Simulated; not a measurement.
## CaAgAs: settings compared

Input:

```yaml
crystal:
  lattice:
    - [7.317922, 0.0, 0.0]
    - [-3.658961, 6.337509, 0.0]
    - [0.0, 0.0, 4.337524]
  atoms:
    - { symbol: Ag, position: [0.2492, 0.0, 0.0] }
    - { symbol: Ag, position: [0.7508, 0.7508, 0.0] }
    - { symbol: Ag, position: [0.0, 0.2492, 0.0] }
    - { symbol: Ca, position: [0.5854, 0.0, 0.5] }
    - { symbol: Ca, position: [0.4146, 0.4146, 0.5] }
    - { symbol: Ca, position: [0.0, 0.5854, 0.5] }
    - { symbol: As, position: [0.3333, 0.6667, 0.0] }
    - { symbol: As, position: [0.6667, 0.3333, 0.0] }
    - { symbol: As, position: [0.0, 0.0, 0.5] }
  symmetry: { tolerance: 0.0003 }
kpoints:
  mp_grid: { grid: [3, 3, 4], shift: [0, 0, 0] }
magnetization:
  spin_polarized: false
scf:
  occupations: { method: fermi_dirac }
hamiltonian:
  pseudopotentials: { kind: paw }
  xc: pbe
basis:
  ecutwfc: 420
output:
  forces: true
  stress: true
  eigenvalues: true
```

Run with:

```bash
dft run input.yaml --threads 1 --pin off --max-ram 2560MiB --backend cpu --events-out ev --progress --plain --runs-dir out
```

Origin of the cell: a database entry, scaled a little.

The smearing width isn't typed, so it takes its default of 0.1 eV.

Output of this run (shortened):

```
Warning: the atoms were moved onto the symmetric positions of the space group found under crystal.symmetry.tolerance 3.0e-4 (fractional; no operation is sought that the atoms, as they stand i […]
Pseudopotentials: kind: paw
Pseudopotential: Ag, paw, valence charge 19, recommended cutoff 420 eV (normal), Ag.paw
Pseudopotential: Ca, paw, valence charge 10, recommended cutoff 420 eV (normal), Ca.paw
Pseudopotential: As, paw, valence charge 15, recommended cutoff 420 eV (normal), As.paw
Functional definition: PBE
  exchange = pbe_x(kappa = kappa, mu = beta*pi^2/3)
  correlation = pbe_c(beta = beta)
Crystal: 9 atoms, lattice volume = 201.163 Å³
Basis set: ecut = 420 eV, 3939 PW (Γ), exchange–correlation on 100×100×60 points (8 copies of the dense FFT grid, shifted against one another)
Bands: 80, of which v1, the nominal top of the filled ones, is band 66 counted from 1 (65 counted from 0)
Symmetry: 12 space group operations
[… 8 lines left out …]
Initial density: superposition of atomic densities (neutral atoms: chi_scale 0, normalization atom), corrected by the library's trained network
Functional: x = pbe(κ = 0.804, μ = 0.219515), c = pbe(β = 0.066725)
SCF iter   1: F=—  HF=-42797.704039 eV  Δρ=1.02e-3  dr2=2.01e-3  defer=1
SCF iter   2: F=—  HF=-42797.705791 eV  Δρ=6.52e-4  dr2=1.11e-3  defer=2
SCF iter   3: F=—  HF=-42797.705879 eV  Δρ=2.96e-4  dr2=2.03e-4
SCF iter   4: F=—  HF=-42797.705923 eV  Δρ=1.21e-4  dr2=3.11e-5
SCF iter   5: F=—  HF=-42797.705828 eV  Δρ=5.28e-5  dr2=7.68e-6
SCF iter   6: F=—  HF=-42797.705828 eV  Δρ=1.16e-5  dr2=5.43e-7
SCF iter   7: F=-42797.705828 eV  HF=-42797.705828 eV  Δρ=5.13e-6  dr2=8.56e-8
SCF 1 converged in 7 iterations: F = -42797.705828 eV  dr2 = 8.56e-8
SCF converged after 7 iterations
Free energy (F): -42797.705828 eV
Harris-Foulkes:  -42797.705828 eV  (|F-HF|=7.31e-8)
Internal energy: -42797.697997 eV  (E = F + TS)
E sigma→0 (E₀):  -42797.701912 eV
Entropy (-TS):   -0.007831 eV (-0.870 meV/atom)
Fermi energy:    11.195283 eV
--- Per-component energies (eV) ---
  E_band       = -2033.123082
  E_kinetic    = 2725.308353
  E_local      = -16256.518050  (includes V_loc(G=0)·N_el)
  E_nonlocal   = -1580.173032
  E_hartree    = 7635.447387
  E_xc         = -1205.141788
  E_vxc        = -1457.727538  (∫ρ·V_xc dr)
  E_paw        = -19788.336993  (= ΣΔE_a)
  E_vpaw       = -734.883103  (= ΣTr[D̂ρ^β])
  E_aug_tail   = 0.000933  (compensation charges beyond the density's cutoff)
  E_ewald      = -14328.284809
  E_smearing   = -0.007831  (= −TS)
  Σ components = -42797.705828   (vs F -42797.705828, Δ=0.00e0)
--- Forces (eV/Å), atoms counted from 1 ---
  atom   1  Ag     0.055896     0.000000     0.000000
  atom   2  Ag    -0.027948    -0.048408     0.000000
  atom   3  Ag    -0.027948     0.048408     0.000000
  atom   4  Ca     0.048788     0.000000     0.000000
  atom   5  Ca    -0.024394    -0.042252     0.000000
  atom   6  Ca    -0.024394     0.042252     0.000000
  atom   7  As     0.000000    -0.000000     0.000000
  atom   8  As    -0.000000     0.000000     0.000000
  atom   9  As    -0.000000     0.000000     0.000000
  max |Σ_I F_I| component: 2.08e-17 eV/Å
--- Stress (GPa, compression-positive) ---
       -1.549723       0.000000       0.000000
        0.000000      -1.549723       0.000000
        0.000000       0.000000      -1.339472
  P = ⅓ Tr σ = -1.4796 GPa (-14.796 kbar)
```

The same input was run again with these changes:

1. `scf.occupations.method` fermi_dirac → tetrahedron_uncorrected
2. `basis.ecutrho_ratio` default → 8
3. `scf.n_extra_bands` default → 8
4. `basis.ecutwfc` 420 → "450 eV"

```csv
run,end,SCF iterations,P (GPa),max force component (eV/Å),moment (μB),ΔE(σ→0) (meV/atom)
base,converged,7,-1.48,0.056,–,0
1,converged,7,-1.49,0.057,–,-0.24
2,converged,7,-1.48,0.056,–,0.00
3,converged,7,-1.48,0.056,–,0.00
4,converged,7,-1.48,0.056,–,-0.43
```

Energies are compared only where functional, datasets, charge and starting cell are the same.

The base run took 14 s on 1 thread of Arm Neoverse V1 (shared host), peak memory 0.45 GiB, from the program's own first density.
